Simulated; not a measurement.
MoF6 on a (001) slab of WS$_{2}$ (R3m (No. 160)), 3 planes, outer planes S (top) and S (bottom), 1 a cell of 77.7 Å², relaxed and still whole (its atoms last):

```xyz
34
Lattice="9.4716 0.0000 0.0000 -4.7358 8.2027 0.0000 0.0000 0.0000 24.8253" Properties=species:S:1:pos:R:3 pbc="T T T"
S     3.1572    1.8228    8.0000
S     1.5786    4.5570    8.0000
S     0.0000    7.2912    8.0000
S     6.3144    1.8228    8.0000
S     4.7358    4.5570    8.0000
S     3.1572    7.2912    8.0000
S     0.0000    1.8228    8.0000
S    -1.5786    4.5570    8.0000
S    -3.1572    7.2912    8.0000
W     1.5790    0.9112    9.5774
W     0.0000    3.6457    9.5776
W    -1.5794    6.3795    9.5776
W     4.7363    0.9112    9.5768
W     3.1576    3.6459    9.5774
W     1.5787    6.3805    9.5769
W     7.8922    0.9109    9.5769
W     6.3140    3.6465    9.5776
W     4.7365    6.3790    9.5776
S     3.1587    1.8226   11.1509
S     1.5789    4.5583   11.1510
S    -0.0003    7.2911   11.1550
S     6.3142    1.8235   11.1552
S     4.7354    4.5568   11.1562
S     3.1578    7.2908   11.1552
S    -0.0010    1.8217   11.1508
S    -1.5786    4.5568   11.1557
S    -3.1575    7.2914   11.1558
Mo    1.5908    2.7301   15.0543
F     0.2936    1.9554   16.1172
F     2.8863    3.4996   13.9728
F     0.2730    3.4661   13.9764
F     2.9148    1.9951   16.1120
F     1.6075    1.2200   13.9776
F     1.5686    4.2455   16.1100
```

The calculation used DFT PBE+D3(BJ), scalar-relativistic, plane waves, PAW. Settings: cutoff 420 eV, Γ-centred mesh 2×2×1 on the computed 34-atom cell, Gaussian smearing of 0.05 eV; no spin polarisation. A dipole correction removes the field between periodic images along c.

It binds with 0.39 eV a molecule against the clean slab and the free molecule (no zero-point or thermal terms); its shortest contact is F–S 3.28 Å. Take first-order desorption with no barrier to adsorption, no reaction on the face and an assumed prefactor of 10^13 s⁻¹.

(1) How long does a molecule stay at 473 K?

(2) Where does its peak lie in a desorption experiment heated at 5 K/s?

(3) Is this physisorption or chemisorption?

Results:

(1) τ = ν⁻¹·exp(E/k_BT) with k_BT = 0.0408 eV: E/k_BT = 9.6, so τ ≈ 1×10^-9 s. At about one hit a site a second (10⁻⁶ mbar) the coverage is near τ × 1 s⁻¹, so a layer needs roughly 7×10^2 mbar.

(2) The peak obeys E/(k_B·T_p²) = (ν/β)·exp(−E/k_BT_p). Solving gives T_p ≈ 151 K (E/k_BT_p = 29.9). An error of 0.1 eV in E moves it by about 39 K, and larger molecules have larger prefactors, which lowers it.

(3) The tightest contact, Mo–S 4.30 Å, is 1.66 times the sum of covalent radii, and deformation and lateral interaction add up to +0.01 eV; about 0.09 e cross the plane between them. This is physisorption.

The reference crystal is a form of WS2, which isn't its usual structure.

Wall times, where recorded: PBE+D3(BJ) single point (3 runs, 7 to 34 atoms), 3.3 to 27 s each on 4 threads; PBE+D3(BJ) cell relaxation (3 atoms), 29 s on one thread; PBE+D3(BJ) relaxation (4 runs, 7 to 34 atoms), 21 s to 9.8 min each on 4 threads. They ran on various AMD EPYC and Intel Xeon processors. Launch command of the longest: `dft run input.yaml --threads 4 --pin off --max-ram 10240MiB --backend cpu --events-out ev --progress --plain --runs-dir out`. This isn't a like-for-like benchmark. The hosts were shared, so the times are rough. The program was a development build.
